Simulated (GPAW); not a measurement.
# GaAs (P6_3mc) in GPAW: notebook, part 3 of 3

GPAW 26.7.0. Earlier steps stand in the parts before.

## Step 4: Band structure, PBEsol, spin-orbit coupling, no magnetisation

Contents of run.py:

```python
import numpy as np
from ase import Atoms
from ase.dft.bandgap import bandgap
from ase.io import write
from ase.units import GPa
from gpaw import GPAW, PW, setup_paths
from gpaw.spinorbit import soc_eigenstates

setup_paths.insert(0, '.')

atoms = Atoms(['As', 'As', 'Ga', 'Ga'],
              cell=[[3.9935904432, 0.0, 0.0],
                    [-1.9967952216, 3.4585507761, 0.0],
                    [0.0, 0.0, 6.58610919]],
              scaled_positions=[[0.6666666667, 0.3333333333, 0.8740159],
                                [0.3333333333, 0.6666666667, 0.3740159],
                                [0.6666666667, 0.3333333333, 0.4999841],
                                [0.3333333333, 0.6666666667, 0.9999841]],
              pbc=True)

calc = GPAW(mode=PW(600),
            xc='PBEsol',
            kpts={'size': (6, 6, 3), 'gamma': True},
            occupations={'name': 'fermi-dirac', 'width': 0.05},
            nbands=18,
            convergence={'density': 1e-05, 'energy': 1e-05},
            maxiter=150,
            txt='gpaw.txt')
atoms.calc = calc
energy = atoms.get_potential_energy()
forces = atoms.get_forces()
stress = atoms.get_stress()
calc.write('gs.gpw')
write('result.traj', atoms)
print(f'Energy: {energy:.6f} eV')
print('Forces (eV/A):')
print(forces.round(4))
print('Stress (GPa):', (stress / GPa).round(3))
print('Fermi level:', round(calc.get_fermi_level(), 4), 'eV')
print(f'Gap: {bandgap(calc)[0]:.4f} eV, direct: {bandgap(calc, direct=True)[0]:.4f} eV')

path = atoms.cell.bandpath('GMKGALHA,LM,KH', npoints=60, eps=1e-4)
bs_calc = calc.fixed_density(kpts=path, symmetry='off', nbands=34,
                             convergence={'bands': 'CBM+6.0', 'eigenstates': 1e-6}, txt='bands.txt')
bs = bs_calc.band_structure()
bs.write('bs.json')
print(f'Gap on the path: {bandgap(bs_calc)[0]:.4f} eV')

soc = soc_eigenstates(bs_calc, theta=90, phi=0)
np.savetxt('soc_bands.dat', soc.eigenvalues(), fmt='%.4f')
mesh = soc_eigenstates('gs.gpw', theta=90, phi=0)
np.savetxt('soc_mesh.dat', mesh.eigenvalues(), fmt='%.4f')
print('Fermi level with spin-orbit coupling:', round(mesh.fermi_level, 4), 'eV')
```

Potentials or basis: PAW data sets generated in the run's folder for this functional, pw.

Started as:

```bash
$ gpaw-setup -f PBEsol As Ga
$ OMP_NUM_THREADS=1 python run.py
```

gpaw.txt:

```text
__  _  _
 | _ |_)|_||  |
 |__||  | ||/\| - 26.7.0

Input parameters:
  mode=PW(ecut=600.0),
  convergence={'density': 1e-05, 'energy': 1e-05},
  kpts=MonkhorstPack(size=(6, 6, 3), gamma=True),
  maxiter=150,
  nbands=18,
  occupations=Occupations(name='fermi-dirac', width=0.05),
  xc=XC(name='PBEsol')

Diagonalizing LCAO Hamiltonian
Converting LCAO to pw mode

        Ga
            As

            Ga
        As

Atoms  # Å, Bohr magnetons
|   | symbol |         x |        y |        z |    initial magnetic moments |
|---|--------|-----------|----------|----------|-----------------------------|
| 0 |     As |  1.996795 | 1.152850 | 5.756364 | ( 0.0000,  0.0000,  0.0000) |
| 1 |     As | -0.000000 | 2.305701 | 2.463310 | ( 0.0000,  0.0000,  0.0000) |
| 2 |     Ga |  1.996795 | 1.152850 | 3.292950 | ( 0.0000,  0.0000,  0.0000) |
| 3 |     Ga | -0.000000 | 2.305701 | 6.586004 | ( 0.0000,  0.0000,  0.0000) |

Unit cell  # Å
| periodic |         x |        y |        z |  lengths |     angles |
|----------|-----------|----------|----------|----------|------------|
|      yes |  3.993590 | 0.000000 | 0.000000 | 3.993590 |  90.000000 |
|      yes | -1.996795 | 3.458551 | 0.000000 | 3.993590 |  90.000000 |
|      yes |  0.000000 | 0.000000 | 6.586109 | 6.586109 | 120.000000 |

Number of symmetries: 6
Symmetry operations  # r_c * U_cc + t_c -> r_c
|   | kind |            matrix            |
|---|------|------------------------------|
| 0 |  σ   |  1, 1, 0,  0,-1, 0,  0, 0, 1 |
| 1 |  E   |  1, 0, 0,  0, 1, 0,  0, 0, 1 |
| 2 |  C3  |  0, 1, 0, -1,-1, 0,  0, 0, 1 |
| 3 |  σ   |  0,-1, 0, -1, 0, 0,  0, 0, 1 |
| 4 |  σ   | -1, 0, 0,  1, 1, 0,  0, 0, 1 |
| 5 |  C3  | -1,-1, 0,  1, 0, 0,  0, 0, 1 |

BZ-sampling:
  Number of BZ points: 108
  Number of IBZ points: 17

  Monkhorst-Pack size: [6, 6, 3]
  Monkhorst-Pack shift: [0.08333333333333333, 0.08333333333333333, 0.0]

K-points  # in reciprocal-cell coordinates
|     |                                coordinates |     weight |
|-----|--------------------------------------------|------------|
|   0 | (  0.00000000,   0.00000000,   0.00000000) | 0.00925926 |
|   1 | (  0.00000000,   0.00000000,   0.33333333) | 0.01851852 |
|   2 | (  0.16666667,   0.00000000,  -0.33333333) | 0.05555556 |
|   3 | (  0.16666667,   0.00000000,   0.00000000) | 0.05555556 |
|   4 | (  0.16666667,   0.00000000,   0.33333333) | 0.05555556 |
|   5 | (  0.33333333,  -0.16666667,   0.00000000) | 0.05555556 |
|   6 | (  0.33333333,  -0.16666667,   0.33333333) | 0.11111111 |
|   7 | (  0.33333333,   0.00000000,  -0.33333333) | 0.05555556 |
|   8 | (  0.33333333,   0.00000000,   0.00000000) | 0.05555556 |
|   9 | (  0.33333333,   0.00000000,   0.33333333) | 0.05555556 |
| ... |                                            |            |
[... 67 lines left out ...]
    |   4p |  1.000 |      -2.572 |    1.164 |
    |    s |        |      18.252 |    1.164 |
    |    p |        |      24.640 |    1.164 |
    |    d |        |       0.000 |    1.164 |

    Using partial waves for Ga as LCAO basis

Reference energy: -228607.756946  # eV

eigensolver:
  PPCG
  Converge bands: occupied
  niter=2

density mixing:
  MSR1-Mixer
  Pratt-step length: 0.05
  Maximum mixing coefficient: 0.75
  Old densities: 10
  SVD Regularization: 0.005
  Good broyden scale: 1.0
  Trust region scale: 1.0
  Backstep threshold: 4.0
  History deletion threshold: 6.0
  Fourier metric: weight=20.0, sigma=0.015

occupation numbers:
  Fermi-Dirac:
    width: 0.0500  # eV

poisson solver:
  ecut: 4800.0  # eV

xc functional:
  name: PBEsol with 2 nearest neighbor stencil

convergence criteria:
- Maximum integral of absolute [dens]ity change: 1e-05 electrons / valence electron
- Maximum [total energy] change in last 3 cyles: 1e-05 eV / valence electron
- Maximum integral of absolute [eigenst]ate change: 4e-08 eV^2 / valence electron
maximum number of iterations: 150

SCF iterations
|iter     | |      energy | eigst |  dens |
|---------|-|-------------|-------|-------|
|iter:   1| |  -18.252337 | -0.67 |       |
|iter:   2| |  -18.215408 | -2.99 | -0.90 |
|iter:   3| |  -18.037769 | -2.18 | -0.93 |
|iter:   4| |  -18.037790 | -3.68 | -1.55 |
|iter:   5| |  -18.037963 | -4.67 | -2.08 |
|iter:   6| |  -18.037991 | -5.92 | -2.81 |
|iter:   7| |  -18.037993c| -7.26 | -3.56 |
|iter:   8| |  -18.037993c| -8.25c| -4.12 |
|iter:   9| |  -18.037993c| -8.22c| -4.62 |
|iter:  10| |  -18.037993c| -9.01c| -5.39c|

Converged in 10 steps
Energy contributions relative to reference atoms: (reference = -228607.756946)

Energy contributions:
  Kinetic:          48.946984
  Coulomb:         -43.486070
  Zero:              0.025016
  External:          0.000000
  Xc:              -23.523849
  Entropy:          -0.000146
  Spinorbit:         0.000000
  ----------------------------
  Free energy:     -18.038066
  Extrapolated:    -18.037993

dipole moment: (-0.000036, -0.000058, 20.746722)  # |e|*Ang

Fermi level: 5.076
Eigenvalues  # (at kpt = [0.000, 0.000, 0.000])
| band index |      eig [eV] | occ [0-2] |
|------------|---------------|-----------|
|          0 |        -7.957 |     2.000 |
|          1 |        -6.346 |     2.000 |
|          2 |        -1.895 |     2.000 |
|          3 |         3.574 |     2.000 |
|          4 |         3.574 |     2.000 |
|          5 |         4.639 |     2.000 |
[... 8 lines left out ...]
|         14 |        10.215 |     0.000 |
|         15 |        11.962 |     0.000 |
|        ... |               |           |
|         17 |        12.804 |     0.000 |

Gap: 0.464 eV
Transition (v -> c):
  (s=0, k=0, n=7, [0.00, 0.00, 0.00]) -> (s=0, k=0, n=8, [0.00, 0.00, 0.00])
No difference between direct/indirect transitions

Forces  # eV/Ang
|        x |       y |        z |
|----------|---------|----------|
| -0.00000 | 0.00000 | -0.01690 |  # As   0
|  0.00000 | 0.00000 | -0.01695 |  # As   1
| -0.00000 | 0.00000 |  0.01692 |  # Ga   2
|  0.00000 | 0.00000 |  0.01691 |  # Ga   3

Stress tensor  # eV/Ang^3
|         x |         y |         z |
|-----------|-----------|-----------|
| -0.005137 | -0.000000 |  0.000000 |
| -0.000000 | -0.005137 | -0.000000 |
|  0.000000 | -0.000000 | -0.003790 |

# Writing to gs.gpw (mode='')
```

stdout:

```text
Energy: -18.037993 eV
Forces (eV/A):
[[-0.      0.     -0.0169]
 [ 0.      0.     -0.017 ]
 [-0.      0.      0.0169]
 [ 0.      0.      0.0169]]
Stress (GPa): [-0.823 -0.823 -0.607 -0.     0.    -0.   ]
Fermi level: 5.0756 eV
Gap: 0.4637 eV, direct: 0.4637 eV
Gap on the path: 0.4637 eV
Fermi level with spin-orbit coupling: 5.1216 eV
```

Run time: 23 s. Hardware: 1 thread of AMD EPYC 9R45 (Zen 5), shared host; peak memory 0.37 GiB.

What came out:

```
Free energy             : -18.0381 eV
Pressure                : 0.8 GPa
Largest force           : 0.017 eV/Å
Band gap on the k mesh  : 0.34 eV, direct
Band gap along the path : 0.34 eV, direct
```

Forces in eV/Å, atoms in the order of the input:
```
As   0.000  0.000 -0.017
As   0.000  0.000 -0.017
Ga   0.000  0.000  0.017
Ga   0.000  0.000  0.017
```

Stress tensor (GPa, compression positive):
```
0.82 0.00 0.00
0.00 0.82 0.00
0.00 0.00 0.61
```

Levels at the corners of the path, in eV from the valence-band top:
| point | band 13 | band 14 | band 15 | band 16 | band 17 | band 18 | band 19 | band 20 |
| --- | --- | --- | --- | --- | --- | --- | --- | --- |
| Γ | -0.10 | -0.10 | 0.00 | 0.00 | 0.34 | 0.34 | 0.55 | 0.55 |
| M | -2.58 | -2.58 | -1.34 | -1.34 | 1.12 | 1.12 | 2.15 | 2.15 |
| K | -3.22 | -3.20 | -2.96 | -2.96 | 1.99 | 1.99 | 4.43 | 4.67 |
| Γ | -0.10 | -0.10 | 0.00 | 0.00 | 0.34 | 0.34 | 0.55 | 0.55 |
| A | -0.72 | -0.72 | -0.72 | -0.72 | 1.29 | 1.29 | 1.29 | 1.29 |
| L | -2.20 | -2.20 | -2.20 | -2.20 | 1.10 | 1.10 | 1.10 | 1.10 |
| H | -1.90 | -1.90 | -1.85 | -1.85 | 1.87 | 1.87 | 1.90 | 1.90 |
| A | -0.72 | -0.72 | -0.72 | -0.72 | 1.29 | 1.29 | 1.29 | 1.29 |
| L | -2.20 | -2.20 | -2.20 | -2.20 | 1.10 | 1.10 | 1.10 | 1.10 |
| M | -2.58 | -2.58 | -1.34 | -1.34 | 1.12 | 1.12 | 2.15 | 2.15 |
| K | -3.22 | -3.20 | -2.96 | -2.96 | 1.99 | 1.99 | 4.43 | 4.67 |
| H | -1.90 | -1.90 | -1.85 | -1.85 | 1.87 | 1.87 | 1.90 | 1.90 |

Caveat: spin-orbit coupling was added after a scalar SCF, so levels and gaps hold it while energy, forces, pressure and moments don't; this program's spin-orbit splittings come out too wide for heavy elements. As with any semilocal functional, this PBEsol gap is likely too small.

## Step 5: Overview

```csv
task,level,potentials or basis,spin,band path,band points,spin axis theta (degrees),spin axis phi (degrees),soc after scf,gap on the mesh (eV),pressure (GPa),largest force (eV/Å)
band structure,AM05,"PAW data sets generated in the run's folder for this functional, pw","SOC, no magnetisation","GMKGALHA,LM,KH",100,90,45,second variation,0.40,1.1,0.01
equation of state,C09-vdW,"GPAW PAW data sets (gpaw-data 1.2.1), pw",off,-,-,-,-,-,-,-,-
band structure,PBEsol,"PAW data sets generated in the run's folder for this functional, pw","SOC, no magnetisation","GMKGALHA,LM,KH",60,90,0,second variation,0.34,0.8,0.02
```

Alike in all rows: cell as given; k mesh 6 × 6 × 3; cutoff (eV) 600; smearing fermi-dirac 0.05 eV.

Caveats: spin-orbit coupling was added after a scalar SCF, so levels and gaps hold it while energy, forces, pressure and moments don't (some runs); this program's spin-orbit splittings come out too wide for heavy elements (some runs); the PAW data sets were made with another functional, which shifts forces and pressure a little (some runs).

Total energies depend on the potentials used, so only differences within one code and one set of settings carry meaning.
